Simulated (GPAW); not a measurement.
# LaN: single point with PBE

Crystal: LaN.

```
CELL_PARAMETERS angstrom
4.45848 0.00000 0.00000
0.00000 4.45848 0.00000
0.00000 0.00000 3.75611
ATOMIC_POSITIONS crystal
La 0.00000 0.50000 0.73851
La 0.50000 0.00000 0.26149
N 0.00000 0.00000 0.00000
N 0.50000 0.50000 0.00000
```

The cell comes from a database or a generator and needn't be the stable form of this composition.

```
Program             : GPAW 26.7.0
Task                : single point
Functional          : PBE
Potentials or basis : GPAW PAW data sets (gpaw-data 1.2.1)
Cutoff              : 800 eV
Basis               : pw
k mesh              : 6 × 6 × 7
Occupations         : fermi-dirac, width 0.05 eV
Spin                : no spin polarisation
```

```
Pressure               : -0.1 GPa
Band gap on the k mesh : 1.68 eV, indirect (least direct gap 1.95 eV)
```

Forces on the atoms (eV/Å):
```
La   0.000  0.000 -0.002
La   0.000  0.000  0.002
N    0.000  0.000  0.000
N    0.000  0.000  0.000
```

Levels at points of the mesh, in eV from the valence-band top:
| k point | band 12 | band 13 | band 14 | band 15 | band 16 | band 17 | band 18 | band 19 | band 20 | band 21 |
| --- | --- | --- | --- | --- | --- | --- | --- | --- | --- | --- |
| (0.00, 0.00, 0.00) | -1.19 | -1.19 | -1.12 | -0.26 | -0.26 | 1.68 | 1.77 | 2.58 | 3.33 | 3.36 |
| (0.50, 0.00, 0.00) | -2.02 | -1.10 | -1.10 | -1.00 | -1.00 | 1.86 | 1.86 | 2.75 | 2.75 | 2.98 |
| (0.50, 0.50, 0.00) | -2.95 | -1.40 | -1.40 | -0.56 | -0.56 | 1.81 | 1.81 | 2.46 | 2.46 | 3.49 |

Wall time 97 s on 1 thread of Arm Neoverse V2, on a shared host, peak memory 0.31 GiB.

Caveat: one-centre terms of the f shell are cut off; spin-orbit coupling is left out, which moves the levels of the heavy elements; an odd mesh through Γ misses points on the zone boundary, where band edges often lie.
